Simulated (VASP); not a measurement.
Write the native input for VASP 6.6.1 that does the following.

```yaml
Task: single point
Functional: PBE
Potentials_or_basis: VASP PAW PBE potentials, release 64 (P_GW, Al_GW)
Cutoff: 500 eV
k_mesh: 4 × 4 × 4
Occupations: gaussian, width 0.02 eV
Spin: no spin polarisation
Further_INCAR_settings: ALGO = Normal; EDIFF = 1e-07; NBANDS = 11
```

The structure of AlP lies in POSCAR:

```
AlP
1.0
    0.0000000000      2.7255000000      2.7255000000
    2.7255000000      0.0000000000      2.7255000000
    2.7255000000      2.7255000000      0.0000000000
P Al
1 1
Direct
    0.7500000000      0.7500000000      0.7500000000
    0.0000000000      0.0000000000      0.0000000000
```

These files were run (other wordings do the same):

INCAR

```
PREC = Accurate
ENCUT = 500
EDIFF = 1E-7
ISMEAR = 0
SIGMA = 0.02
LREAL = F
LASPH = T
NELM = 60
ALGO = Normal
ISIF = 2
LWAVE = F
LCHARG = T
GGA = PE
LELF = T
LVHAR = T
NBANDS = 11
```

KPOINTS

```
Automatic mesh
0
Gamma
  4 4 4
```

Potentials or basis: VASP PAW PBE potentials, release 64 (P_GW, Al_GW).

The run is started by

```sh
$ cat potpaw_PBE.64/P_GW/POTCAR potpaw_PBE.64/Al_GW/POTCAR > POTCAR
$ mpirun -np 1 vasp_std > vasp.out
```

It gave:

The pressure is 3.0 GPa and the band gap on the k mesh is 1.55 eV, indirect (least direct gap 3.34 eV).

Caveat: the k mesh is coarse (spacing up to 0.50 Å⁻¹), so the values aren't converged.

Run time: 5.9 s on 1 thread of AMD EPYC 7R13 Processor (Zen 3), with other jobs on the host, peak memory 0.12 GiB.
